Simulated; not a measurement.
## KI: the effect of functional

The system is KI.

```
CELL_PARAMETERS angstrom
0.00000 3.53277 3.53277
3.53277 0.00000 3.53277
3.53277 3.53277 0.00000
ATOMIC_POSITIONS crystal
I 0.50000 0.50000 0.50000
K 0.00000 0.00000 0.00000
```

Alike in all runs:

| Quantity | Value |
| --- | --- |
| Program | unnamed code |
| Task | band structure |
| Potentials or basis | all-electron LAPW, scalar-relativistic |
| Cutoff | 116 eV (chosen from the basis error) |
| Basis error allowed | 0.001 eV/atom |
| k mesh | 7 × 7 × 7 |
| Occupations | fermi-dirac, width 0.05 eV |
| Spin | no spin polarisation |

```tsv
functional	gap on the mesh (eV)	pressure (GPa)
LDA	3.60	-1.3
PBEsol	?	?
r2SCAN	4.61	0.1
```

Problem. What does the run with functional PBEsol give?

Solution. gap on the mesh 3.82 eV; pressure -0.3 GPa.

Caveats: spin-orbit coupling is left out, which moves the levels of the heavy elements.

Runs at the PBE level aren't shown here.

Wall-clock times with 2 atoms in the input: LDA band structure, 7.8 s; PBEsol band structure, 9 s; r2SCAN band structure, 10 s. They ran on one thread of Arm Neoverse V1. Each time covers all that its run computed. The hosts were shared, so the times are rough. The program was a development build.
